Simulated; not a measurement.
# BaAg2S2: relaxation

Run with:

```bash
dft run input.yaml --threads 1 --pin off --max-ram 2560MiB --backend cpu --events-out ev --progress --plain --runs-dir out
```

input.yaml:

```yaml
crystal:
  lattice:
    - [4.456319, 0.0, 0.0]
    - [-2.22816, 3.859288, 0.0]
    - [0.0, 0.0, 7.309339]
  atoms:
    - { symbol: Ba, position: [0.0, 0.0, 0.0] }
    - { symbol: Ag, position: [0.3333, 0.6667, 0.6225] }
    - { symbol: Ag, position: [0.6667, 0.3333, 0.3775] }
    - { symbol: S, position: [0.3333, 0.6667, 0.2529] }
    - { symbol: S, position: [0.6667, 0.3333, 0.7471] }
  symmetry: { tolerance: 0.0003 }
kpoints:
  mp_grid: { grid: [5, 5, 3], shift: [0, 0, 0] }
magnetization:
  spin_polarized: false
scf:
  occupations: { method: methfessel_paxton, width: 0.0879 }
  algorithm: direct_min
hamiltonian:
  pseudopotentials: { kind: paw }
  xc: r2scan
basis:
  ecutwfc: "44.1 Ry"
output:
  forces: true
  stress: true
  eigenvalues: true
relax:
  max_steps: 40
  cell: {}
```

Origin of the cell: a database entry, scaled a little.

Output (shortened):

```
SCF iter   1: F=—  HF=-22989.161511 eV  Δρ=7.73e-3  dr2=8.17e-2  dr2_τ=1.29e-2
SCF iter   2: F=—  HF=-22989.221338 eV  Δρ=6.89e-3  dr2=5.42e-2  dr2_τ=2.58e-3  defer=3
SCF iter   3: F=—  HF=-22989.205119 eV  Δρ=8.01e-4  dr2=3.51e-3  dr2_τ=4.98e-5  defer=1
SCF iter   4: F=—  HF=-22989.204201 eV  Δρ=3.35e-4  dr2=1.40e-4  dr2_τ=6.73e-6  defer=1
SCF iter   5: F=—  HF=-22989.204169 eV  Δρ=8.56e-5  dr2=1.16e-5  dr2_τ=4.23e-7  defer=1
SCF iter   6: F=—  HF=-22989.204166 eV  Δρ=2.48e-5  dr2=8.43e-7  dr2_τ=7.41e-8
SCF iter   7: F=—  HF=-22989.204166 eV  Δρ=5.17e-6  dr2=1.19e-7  dr2_τ=2.41e-9
SCF iter   8: F=—  HF=-22989.204166 eV  Δρ=1.36e-6  dr2=2.12e-9  dr2_τ=1.45e-10
SCF iter   9: F=—  HF=-22989.204166 eV  Δρ=2.72e-7  dr2=9.21e-11  dr2_τ=5.51e-12
SCF iter  10: F=-22989.204166 eV  HF=-22989.204166 eV  S|Δr|=    0.00e0  Δρ=4.62e-8  dr2=3.08e-12  dr2_τ=1.22e-12 (applied; sched 1.00e-12)
relax step   1: F+E_penalty+E_count = -22989.204166 eV  Δ(F+E_penalty+E_count) = +0.000e0 eV  max|allowed force component| = 1.570e-1 eV/Å  Δτ_max = 0.0000 Å  P = -2.124 GPa  Ω = 125.708 Å³ […]
relax step   2: F+E_penalty+E_count = -22989.237431 eV  Δ(F+E_penalty+E_count) = -3.326e-2 eV  max|allowed force component| = 6.056e-2 eV/Å  Δτ_max = 0.0206 Å  P = +0.794 GPa  Ω = 119.074 Å³ […]
relax step   3: F+E_penalty+E_count = -22989.242422 eV  Δ(F+E_penalty+E_count) = -4.992e-3 eV  max|allowed force component| = 2.776e-2 eV/Å  Δτ_max = 0.0134 Å  P = -0.090 GPa  Ω = 120.866 Å³ […]
relax step   4: F+E_penalty+E_count = -22989.242714 eV  Δ(F+E_penalty+E_count) = -2.913e-4 eV  max|allowed force component| = 1.787e-2 eV/Å  Δτ_max = 0.0056 Å  P = -0.034 GPa  Ω = 120.717 Å³ […]
relax step   5: F+E_penalty+E_count = -22989.242914 eV  Δ(F+E_penalty+E_count) = -2.007e-4 eV  max|allowed force component| = 2.278e-3 eV/Å  Δτ_max = 0.0090 Å  P = +0.015 GPa  Ω = 120.569 Å³ […]
relax step   6: F+E_penalty+E_count = -22989.242681 eV  Δ(F+E_penalty+E_count) = +2.337e-4 eV  max|allowed force component| = 2.276e-3 eV/Å  Δτ_max = 0.0000 Å  P = +0.014 GPa  Ω = 120.569 Å³  stress off target by 3.58e-2 GPa […]
the search or the solves at the SCF's close seem to have found levels that the self-consistency loop had missed (the run counts 1). By its estimate they hold under 1e-12 electrons; where the […]
SCF 6 converged in 7 iterations: F = -22989.242681 eV  dr2 = 1.32e-11
basis re-selected at this cell: Δ(F+E_penalty+E_count) = +2.337e-4 eV, ΔP = -0.001 GPa vs the last step (what re-selecting the basis moved, of the pressure what is left beyond the Pulay corre […]
SCF converged after 7 iterations
Stability not checked: this state was not tested for a lower state beside it, because cold or Methfessel-Paxton smearing, or corrected tetrahedra, fill the levels in a way that the test cannot read (fill_not_monotonic; […]
Free energy (F): -22989.242681 eV
Harris-Foulkes:  -22989.242681 eV  (|F-HF|=7.28e-12)
Internal energy: -22989.242681 eV  (E = F + TS)
E sigma→0 (E₀):  -22989.242681 eV
Fermi energy:    9.621199 eV
--- Per-component energies (eV) ---
  E_band       = -775.930568
  E_kinetic    = 1439.921072
  E_local      = -7760.099642  (includes V_loc(G=0)·N_el)
  E_nonlocal   = 278.941431
  E_hartree    = 3489.152291
  E_xc         = -696.894980
  E_vxc        = -861.182169  (∫ρ·V_xc dr)
  E_paw        = -14319.036111  (= ΣΔE_a)
  E_vpaw       = -905.445792  (= ΣTr[D̂ρ^β])
  E_aug_tail   = 0.000043  (compensation charges beyond the density's cutoff)
  E_vtau       = 53.629948  (kinetic-family band-sum trace: ∫τ·v_τ [+ j·A + Jᵃ·Aᵃ] dr)
  E_ewald      = -5420.059046
  E_core_change = -1.167739  (= ΣΔE_core)
  E_smearing   = 0.000000  (= −TS)
  Σ components = -22989.242681   (vs F -22989.242681, Δ=0.00e0)
--- Forces (eV/Å), atoms counted from 1 ---
  atom   1  Ba     0.000000    -0.000000     0.000000
  atom   2  Ag    -0.000000     0.000000     0.002276
  atom   3  Ag    -0.000000    -0.000000    -0.002276
  atom   4  S     -0.000000    -0.000000    -0.001196
  atom   5  S     -0.000000     0.000000     0.001196
  max |Σ_I F_I| component: 2.02e-17 eV/Å
--- Stress (GPa, compression-positive) ---
        0.003517       0.000000      -0.000000
        0.000000       0.003517      -0.000000
        0.000000      -0.000000       0.035779
  P = ⅓ Tr σ = 0.0143 GPa (0.143 kbar)
--- Relaxed structure (5 steps of the walk, 5 accepted, 1 SCFs on fresh bases) ---
  F+E_penalty+E_count = -22989.242681 eV   max|allowed force component| = 2.276e-3 eV/Å   (the final SCF, on the basis selected at the relaxed cell)
  cell:  # Å, volume = 120.5693 Å³
    - [4.385665, 2.840e-7, -4.218e-18]
    - [-2.192833, 3.798097, 5.762e-18]
    - [-6.918e-18, 6.918e-18, 7.238275]
  atoms:
    - { symbol: Ba, position: [0.0, 0.0, 0.0] }
    - { symbol: Ag, position: [0.333333, 0.666667, 0.623498] }
    - { symbol: Ag, position: [0.666667, 0.333333, 0.376502] }
    - { symbol: S, position: [0.333333, 0.666667, 0.255949] }
    - { symbol: S, position: [0.666667, 0.333333, 0.744051] }
```

Caveats: the relaxation held the start's symmetry, so the end may be a saddle point.

It ran for 82 s on 1 thread of Intel(R) Xeon(R) Platinum 8375C CPU @ 2.90GHz (Ice Lake), on a shared host, peak memory 0.87 GiB, from the program's own first density.
